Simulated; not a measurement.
# TiRu: from pressures at one cell to lattice constants

```
Ti Ru
1.0
     3.06700    0.00000    0.00000
     0.00000    3.06700    0.00000
     0.00000    0.00000    3.06700
Ti Ru
1 1
Direct
  0.50000 0.50000 0.50000
  0.00000 0.00000 0.00000
```

The cell is COD entry 1527977, as deposited and not checked against the literature; nothing was relaxed.

All-electron LAPW, scalar-relativistic.

Settings: a Γ-centred 13×13×13 k mesh, Fermi–Dirac smearing of 0.08 eV, basis error target 0.5 meV/atom, no spin polarisation.

With PBE, a Birch–Murnaghan fit over five volumes gives V0 = 14.62 Å³/atom, B0 = 213.8 GPa and B0′ = 4.30. At the listed cell (14.42 Å³/atom) the functionals give these pressures:

```json
{"functional": "PBE", "P (GPa)": "3.01"}
{"functional": "LDA", "P (GPa)": "-10.19"}
{"functional": "PBEsol", "P (GPa)": "-4.69"}
{"functional": "r²SCAN", "P (GPa)": "-0.20"}
```

**Question.** Taking the stiffness at this cell, B = B0 + B0′P = 226.8 GPa, to hold for all functionals, estimate each one's zero-pressure volume for this shape.

**Answer.** Murnaghan's form from the cell, V0 = V (1 − B0′P/B)^(−1/B0′), gives LDA 13.84, PBEsol 14.14, r²SCAN 14.41 Å³/atom, against 14.62 for PBE; in length, LDA -1.8 %, PBEsol -1.1 %, r²SCAN -0.5 % from PBE. Each functional's own stiffness differs, by 20 to 30 % at times, and the shifts of volume are uncertain by as much.

**Question.** A second LDA run at V/V(cell) = 1.04 gives -17.49 GPa. Use both LDA points to improve its estimate.

**Answer.** The mean modulus over that step is −ΔP/Δln V = 186 GPa. A Murnaghan curve with the same B0′ through both points has B0 = 246 GPa and V0 = 13.78 Å³/atom, which replaces the first estimate of 13.84.

**Question.** A second r²SCAN run at V/V(cell) = 0.96 gives 9.94 GPa. Use both r²SCAN points to improve its estimate.

**Answer.** The mean modulus over that step is −ΔP/Δln V = 248 GPa. A Murnaghan curve with the same B0′ through both points has B0 = 228 GPa and V0 = 14.41 Å³/atom, which confirms the first estimate of 14.41.

Run times: 10 timed runs behind this (inputs of 2 atoms) needed 7.1 to 37 s of wall time each (median 19 s), on one thread (processor not recorded). The program was a development build.
